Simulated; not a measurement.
Fe2O3 (C2/c): electronic heat capacity from the density of states

These are results of DFT PBEsol, scalar-relativistic, plane waves, PAW, not measurements.

Settings: cutoff 420 eV, Γ-centred mesh 10×10×8 on the computed 10-atom cell, Gaussian smearing of 0.10 eV; collinear spin from starting moments 0.94 0.94 0.94 0.94 0 0 0 0 0 0 μB.

Relaxed cell: C2/c, a = 8.193 Å, b = 4.663 Å, c = 5.194 Å, α = 90.00°, β = 122.16°, γ = 90.00°, 10 atoms in the primitive cell.

The density of states at the Fermi level is 9.043 states/eV in the cell of 10 atoms (2 formula units; both spins, tetrahedra on a 15×15×12 mesh). The run ends with a moment of 4.00 μB a cell (largest on a site 0.85 μB), and the figure is for this state; a paramagnetic sample can have a quite different one. Another magnetic order, if the compound takes it, can change N(E_F) and the shape of the cell a good deal, and may open a gap, where γ is close to zero.

Question: What Sommerfeld coefficient does this give?

Answer: Per formula unit N(E_F) = 4.521 states/eV. γ = (π²/3) k_B² N(E_F) N_A = 2.357 mJ/(mol K²) per state/eV, so γ = 10.7 mJ/(mol K²), a mole of formula units. This is the bare band result: a measured γ of the same phase and magnetic order is as a rule larger by a factor 1 + λ from phonons and spin fluctuations. N(E_F) at one energy is sensitive to the mesh where the density of states has sharp peaks.

Moments started parallel, and an antiferromagnetic order may lie lower.

Only this magnetic start was tried.

A run of the calculation behind this (10 atoms in its input, 2 SCF iterations) took 6.3 min of wall time on 2 threads of Intel Xeon Platinum 8259CL (Skylake/Cascade Lake), with a peak memory of 3.5 GiB. Command: `dft run input.yaml --threads 2 --pin off --max-ram 5120MiB --backend cpu --events-out ev --progress --plain --runs-dir out`. The host was shared, and the program was a development build.
